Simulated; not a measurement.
The system is AgAu.

```xyz
2
Lattice="2.9352 0.0000 0.0000 -1.4676 2.5419 0.0000 0.0000 0.0000 4.6969" Properties=species:S:1:pos:R:3 pbc="T T T"
Au    1.4676    0.8473    0.0000
Ag    0.0000    0.0000    2.3485
```

The cell comes from a database or a generator and needn't be the stable form of this composition.

| Quantity | Value |
| --- | --- |
| Program | unnamed code |
| Task | phonons |
| Functional | PBEsol |
| Potentials or basis | built-in PAW |
| Cutoff | 420 eV (not typed: the program's choice for these potentials) |
| k mesh | 10 × 10 × 6 |
| Occupations | fermi-dirac, width 0.05 eV |
| Spin | no spin polarisation |
| q mesh | 2 × 2 × 2 |
| Path | [["G", "M", "K", "G", "A", "L", "H", "A"], ["L", "M"], ["K", "H"]] |
| Points for each segment of the path | 8 |

Question: Is this structure dynamically stable at this level, and how far does the spectrum reach?

Answer: Yes, as far as this q mesh shows: no mode on the path is imaginary. The highest frequency is 157 cm⁻¹.

A q mesh this small can miss soft modes between its points.

Caveat: the q mesh is small, so phonon branches between its points and thermal values are rough.

Cost: the PBEsol phonon run behind this needed 54 s of wall time on 2 threads of Intel Xeon 6975P-C (Granite Rapids), with a peak memory of 0.64 GiB. The command was `dft run input.yaml --threads 2 --pin off --max-ram 5632MiB --backend cpu --events-out ev --progress --plain --runs-dir out`. The host was shared with other jobs. The program was a development build.
